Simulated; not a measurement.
**TiSe2: the effect of functional**

TiSe2:

```
CELL_PARAMETERS angstrom
3.60535 0.00000 0.00000
-1.80268 3.12233 0.00000
0.00000 0.00000 6.12176
ATOMIC_POSITIONS crystal
Se 0.66667 0.33333 0.74480
Se 0.33333 0.66667 0.25520
Ti 0.00000 0.00000 0.00000
```

The cell isn't the ideal one: volume scaled by 1.06.

Alike in all runs:

* Program: an electronic-structure code
* Task: single point
* Potentials or basis: all-electron LAPW, scalar-relativistic
* Basis error allowed: 0.002 eV/atom
* k mesh: 9 × 9 × 5
* Occupations: fermi-dirac, width 0.05 eV
* Spin: no spin polarisation

```tsv
functional	cutoff	pressure (GPa)	largest force (eV/Å)
LDA	236 eV (chosen from the basis error)	?	?
PBEsol	236 eV (chosen from the basis error)	-6.4	0.63
r2SCAN	237 eV (chosen from the basis error)	-3.8	0.71
```

Problem. What does the run with functional LDA give?

Solution. Pressure -8.6 GPa; largest force 0.79 eV/Å.

Caveats: this functional lacks dispersion, which binds the layers, so the pressure and a relaxed spacing across them are unreliable (some runs).

Wall times with 3 atoms in the input: PBEsol single point, 3.9 s; LDA single point, 4 s; r2SCAN single point, 5.9 s. They ran on 2 threads of AMD EPYC 9R45 (Zen 5). This isn't a like-for-like benchmark. The hosts were shared, and the program was a development build.
